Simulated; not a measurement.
Space group P3m1 (No. 156). a = 4.306 Å, b = 4.306 Å, c = 5.094 Å, α = 90.00°, β = 90.00°, γ = 120.00°
```csv
atom,site,symmetry,x,y,z
Ba,1a,3m.,0.0000,0.0000,0.9946
Ga,1c,3m.,0.6667,0.3333,0.5418
Ge,1b,3m.,0.3333,0.6667,0.4415
H,1c,3m.,0.6667,0.3333,0.8820
```

Equation of state of this BaGaGeH structure (not necessarily the ground state), with shape and atoms relaxed at each volume where symmetry leaves them free. All numbers below come from DFT PBEsol, scalar-relativistic, plane waves, PAW.

Plane waves to 420 eV, a k mesh through Γ of 12×12×8 on the computed 4-atom cell and Gaussian smearing (0.01 eV); no spin polarisation.

```csv
V (Å³/atom),E − E(largest V) (meV/atom),P (GPa),gap on mesh (eV)
19.228,2.19,3.29,0.35
19.842,-6.95,1.53,0.28
20.456,-9.79,-0.01,0.21
21.069,-7.21,-1.31,0.14
21.683,0.00,-2.43,0.09
```

**Question.** Fit a third-order Birch–Murnaghan equation to E(V).

**Answer.** V0 = 20.46 Å³/atom, B0 = 47 GPa, B0' = 4.1.

Spin-orbit coupling is left out, which matters for the bands of heavy elements.

The gaps are read on the mesh, which can miss the band edges, so they can be too wide.

Cost: 5 runs of about 19 core-minutes in all, on Arm Neoverse V1 (shared hosts).